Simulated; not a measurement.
ZnS: from supercell energies to defect levels (Cr on the Zn site)

Computed with DFT PBE, scalar-relativistic, plane waves, PAW. Settings: 420 eV cutoff, 2×2×2 k-mesh, shifted by half a step, Gaussian smearing of 0.01 eV, collinear spin.

Host crystal, relaxed:

```
Zn S
1.0
     3.84407    0.00000    0.00000
    -1.92203    3.32906    0.00000
     0.00000    0.00000    6.30464
Zn S
2 2
Cartesian
  0.0000 2.2194 0.0017
  1.9220 1.1097 3.1540
  0.0000 2.2194 2.3626
  1.9220 1.1097 5.5149
```

The Cr on the Zn site was set at (0.333, 0.667, 0.000) of the host cell, in a supercell of 48 sites (968 Å³), relaxed at fixed cell in each charge q. The host's Kohn–Sham gap is 2.08 eV and its static dielectric constant 9.2 (mean). For each charge: the supercell's free energy over the neutral one with q electrons exchanged at the valence band top, F(q) − F(0) + qE_v; the image-charge term; and the term that aligns the potential far from the defect with the host's.

| q | F(q) − F(0) + qE_v (eV) | image charge (eV) | alignment (eV) |
| --- | --- | --- | --- |
| +1 | -1.056 | 0.225 | 0.025 |
| 0 | 0.000 | 0.000 | 0.000 |

**Question.** Add the terms and find the levels between neighbouring charges, ε(q/q′) = [A(q′) − A(q)]/(q − q′), with and without the two corrections.

**Answer.** A(q): -0.807 eV for +1, 0.000 eV for 0.
```json
{"level": "(+1/0)", "corrected (eV over E_v)": "0.81", "uncorrected (eV)": "1.06"}
```

As a check, a point charge in a simple cubic cell of this volume has q²αe²/(2εL) = 0.224 q² eV (e² = 14.40 eV Å, α = 2.837, L = 9.89 Å); the shape of the real cell and the anisotropy of ε can change it somewhat. The term grows as q², so it pushes donor levels down and acceptor levels up.

**Question.** Which of these charges is lowest with the Fermi level at the valence band top, at mid-gap and at the conduction band bottom?

**Answer.** The line A(q) + qE_F that lies lowest gives the charge: +1 at E_F = 0.00 eV, 0 at E_F = 1.04 eV, 0 at E_F = 2.08 eV. Charges beyond those computed could lie lower near the band edges.

**Question.** The neutral defect forms at 1.60 eV with atoms taken from and returned to the elements. What are the formation energies at those three Fermi levels, and what share of sites would hold the defect at 1200 K with E_F at mid-gap, if the host still stood at that temperature?

**Answer.** E_f = E_f(0) + A(q) + qE_F = 0.79, 1.60, 1.60 eV. In the dilute limit the share is exp(−E_f/k_BT) = exp(−1.597/0.1034) = 2.0×10⁻⁷, leaving out degeneracy and vibrational entropy. Both elements stand at their elemental potentials, a limit that the host or competing compounds often put out of reach. The small cell and the narrow Kohn–Sham gap leave errors of tenths of an eV or more, which change the share by orders of magnitude.

1 further run of this set didn't finish or converge.

Run times: 6 of the runs behind this (inputs of 2 to 48 atoms) took 10 s to 11 min of wall time each (median 33 s), on 1 to 10 threads of Arm Neoverse V1 or Intel Xeon Platinum 8259CL (Skylake/Cascade Lake), where recorded. Among them: PBE single point, 40 s on 4 threads; PBE relaxation (2 runs), 7.9 to 11 min each on 4 threads. Launch command of the longest: `dft run input.yaml --threads 4 --pin off --max-ram 6144MiB --backend cpu --events-out ev --progress --plain --runs-dir out`. Each time covers all that its run computed. Some machines were shared, and the program was a development build.
